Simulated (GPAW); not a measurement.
# Ge (I4_1/amd) in GPAW: further runs, part 2 of 2

GPAW 26.7.0. Earlier steps stand in the parts before.

## 4. Relaxation of cell and atoms, BLYP

File run.py:

```python
from ase.filters import FrechetCellFilter
from ase.io import read, write
from ase.optimize import BFGS
from gpaw import GPAW, PW, setup_paths

setup_paths.insert(0, '.')

atoms = read('POSCAR')

calc = GPAW(mode=PW(600),
            xc='BLYP',
            kpts={'size': (11, 11, 11), 'gamma': True},
            occupations={'name': 'fermi-dirac', 'width': 0.05},
            nbands=11,
            convergence={'density': 1e-05, 'forces': 0.0001},
            eigensolver='davidson',
            maxiter=150,
            txt='gpaw.txt')
atoms.calc = calc
opt = BFGS(FrechetCellFilter(atoms), trajectory='relax.traj', logfile='-')
done = opt.run(fmax=0.02, steps=40)
calc.write('gs.gpw')
write('result.traj', atoms)
print('Converged:', done)
print('Cell:', atoms.cell.cellpar().round(4))
print('Volume:', round(atoms.get_volume(), 4))
print(atoms.get_scaled_positions().round(5))
```

File POSCAR:

```
Ge
1.0
   -2.5744897190      2.5744897190      1.3974126432
    2.5744897190     -2.5744897190      1.3974126432
    2.5744897190      2.5744897190     -1.3974126432
Ge
2
Direct
    0.5000000000      0.5000000000      0.0000000000
    0.2500000000      0.7500000000      0.5000000000
```

Potentials or basis: PAW data sets generated in the run's folder for this functional, pw.

Run with:

```sh
gpaw-setup -f BLYP Ge
OMP_NUM_THREADS=1 python run.py
```

It converged, with:

```yaml
Free_energy: -6.8930 eV
Relaxed_volume: 21.22 Å³/atom
Relaxed_cell: a = 4.081 Å, b = 4.081 Å, c = 4.081 Å, α = 97.37°, β = 97.37°, γ = 138.04°
Space_group_after_relaxing_to_0.05_Å: I4_1/amd (No. 141)
Energy_gained_by_relaxing: 71.5 meV/atom
Ionic_steps: 5
Pressure_after_relaxing: 0.0 GPa
Band_gap_on_the_k_mesh: none (metal or under the smearing width)
```

Stress tensor (GPa, compression positive):
```
-0.04  0.00  0.00
 0.00 -0.04  0.00
 0.00  0.00  0.09
```

Step by step:
```csv
step,energy change (eV),largest force (eV/Å),pressure (GPa),volume (Å³)
1,0.0000,0.0000,9.57,37.05
2,-0.0474,0.0000,7.47,37.94
3,-0.1405,0.0000,0.95,41.70
4,-0.1429,0.0000,0.12,42.34
5,-0.1429,0.0000,0.00,42.44
```

Final structure:
```
Ge
1.0
    -2.69455    2.69455    1.46142
     2.69455   -2.69455    1.46142
     2.69455    2.69455   -1.46142
Ge
2
Direct
  0.50000 0.50000 0.00000
  0.25000 0.75000 0.50000
```

Levels at points of the mesh, in eV from the Fermi level:
```
           k point  band 1  band 2  band 3  band 4  band 5  band 6  band 7
(0.00, 0.00, 0.00)  -12.16   -4.69   -1.90   -1.90    4.04    6.64    6.64
```

Caveat: the real-space grid changes only in steps as the cell moves.

## 5. Single point, PBE

File run.py:

```python
from ase.dft.bandgap import bandgap
from ase.io import read, write
from ase.units import GPa
from gpaw import GPAW, PW

atoms = read('POSCAR')

calc = GPAW(mode=PW(600),
            xc='PBE',
            kpts={'size': (11, 11, 11), 'gamma': True},
            occupations={'name': 'methfessel-paxton', 'order': 0, 'width': 0.012},
            nbands=11,
            convergence={'density': 1e-05, 'energy': 1e-05},
            maxiter=150,
            txt='gpaw.txt')
atoms.calc = calc
energy = atoms.get_potential_energy()
forces = atoms.get_forces()
stress = atoms.get_stress()
calc.write('gs.gpw')
write('result.traj', atoms)
print(f'Energy: {energy:.6f} eV')
print('Forces (eV/A):')
print(forces.round(4))
print('Stress (GPa):', (stress / GPa).round(3))
print('Fermi level:', round(calc.get_fermi_level(), 4), 'eV')
print(f'Gap: {bandgap(calc)[0]:.4f} eV, direct: {bandgap(calc, direct=True)[0]:.4f} eV')
```

POSCAR is that of step 4.

Potentials or basis: GPAW PAW data sets (gpaw-data 1.2.1), pw.

Run with:

```sh
OMP_NUM_THREADS=1 python run.py
```

gpaw.txt:

```text
__  _  _
 | _ |_)|_||  |
 |__||  | ||/\| - 26.7.0

Input parameters:
  mode=PW(ecut=600.0),
  convergence={'density': 1e-05, 'energy': 1e-05},
  kpts=MonkhorstPack(size=(11, 11, 11), gamma=True),
  maxiter=150,
  nbands=11,
  occupations=Occupations(name='methfessel-paxton', order=0, width=0.012),
  xc=XC(name='PBE')

Diagonalizing LCAO Hamiltonian
Converting LCAO to pw mode

       Ge    Ge

Atoms  # Å, Bohr magnetons
|   | symbol |        x |        y |        z |    initial magnetic moments |
|---|--------|----------|----------|----------|-----------------------------|
| 0 |     Ge | 0.000000 | 0.000000 | 1.397413 | ( 0.0000,  0.0000,  0.0000) |
| 1 |     Ge | 2.574490 | 0.000000 | 0.698706 | ( 0.0000,  0.0000,  0.0000) |

Unit cell  # Å
| periodic |         x |         y |         z |  lengths |     angles |
|----------|-----------|-----------|-----------|----------|------------|
|      yes | -2.574490 |  2.574490 |  1.397413 | 3.899841 |  97.376984 |
|      yes |  2.574490 | -2.574490 |  1.397413 | 3.899841 |  97.376984 |
|      yes |  2.574490 |  2.574490 | -1.397413 | 3.899841 | 138.005201 |

Number of symmetries: 8
[... 133 lines left out ...]

Energy contributions:
  Kinetic:          18.979264
  Coulomb:         -16.621850
  Zero:             -0.002969
  External:          0.000000
  Xc:              -10.933438
  Entropy:          -0.000226
  Spinorbit:         0.000000
  ----------------------------
  Free energy:      -8.579219
  Extrapolated:     -8.579106

dipole moment: (-3.292735, -13.537371, 4.567798)  # |e|*Ang

Fermi level: 8.058
Eigenvalues  # (at kpt = [0.000, 0.000, 0.000])
| band index |      eig [eV] | occ [0-2] |
|------------|---------------|-----------|
|          0 |        -5.294 |     2.000 |
|          1 |         3.946 |     2.000 |
|          2 |         5.669 |     2.000 |
|          3 |         5.669 |     2.000 |
|          4 |        11.275 |     0.000 |
|          5 |        15.637 |     0.000 |
|          6 |        15.637 |     0.000 |
|          7 |        16.171 |     0.000 |
|          8 |        16.394 |     0.000 |
|          9 |        19.375 |     0.000 |
|         10 |        20.294 |     0.000 |

No gap
No difference between direct/indirect transitions

Forces  # eV/Ang
|       x |       y |       z |
|---------|---------|---------|
| 0.00000 | 0.00000 | 0.00000 |  # Ge   0
| 0.00000 | 0.00000 | 0.00000 |  # Ge   1

Stress tensor  # eV/Ang^3
|         x |         y |         z |
|-----------|-----------|-----------|
| -0.018256 | -0.000000 | -0.000000 |
| -0.000000 | -0.018256 |  0.000000 |
| -0.000000 |  0.000000 | -0.021406 |

# Writing to gs.gpw (mode='')
```

stdout:

```text
Energy: -8.579106 eV
Forces (eV/A):
[[0. 0. 0.]
 [0. 0. 0.]]
Stress (GPa): [-2.925 -2.925 -3.43   0.    -0.    -0.   ]
Fermi level: 8.0582 eV
Gap: 0.0000 eV, direct: 0.0000 eV
```

What came out:

```yaml
Free_energy: -8.5792 eV
Pressure: 3.1 GPa
Band_gap_on_the_k_mesh: none (metal or under the smearing width)
```

## 6. The runs side by side

| task | level | potentials or basis | cell | smearing | optimizer | fmax | max steps | convergence | eigensolver | gap on the mesh (eV) | pressure (GPa) | relaxed volume (Å³/atom) |
| --- | --- | --- | --- | --- | --- | --- | --- | --- | --- | --- | --- | --- |
| single point | PBE | GPAW PAW data sets (gpaw-data 1.2.1), pw | as given | gaussian 0.011 eV | - | - | - | - | - | none | 3.1 | - |
| relaxation of cell and atoms | PBE | GPAW PAW data sets (gpaw-data 1.2.1), pw | relaxed | fermi-dirac 0.05 eV | BFGS | 0.02 eV/Å | 60 | density=1e-05 forces=0.0001 | - | none | -0.1 | 19.30 |
| relaxation of cell and atoms | BLYP | PAW data sets generated in the run's folder for this functional, pw | relaxed | fermi-dirac 0.05 eV | BFGS | 0.02 eV/Å | 40 | density=1e-05 forces=0.0001 | davidson | none | 0.0 | 21.22 |
| single point | PBE | GPAW PAW data sets (gpaw-data 1.2.1), pw | as given | gaussian 0.012 eV | - | - | - | - | - | none | 3.1 | - |

Alike in all rows: no spin polarisation; k mesh 11 × 11 × 11; cutoff (eV) 600.

Caveats: the real-space grid changes only in steps as the cell moves (some runs).

Total energies depend on the potentials used, so only differences within one code and one set of settings carry meaning.
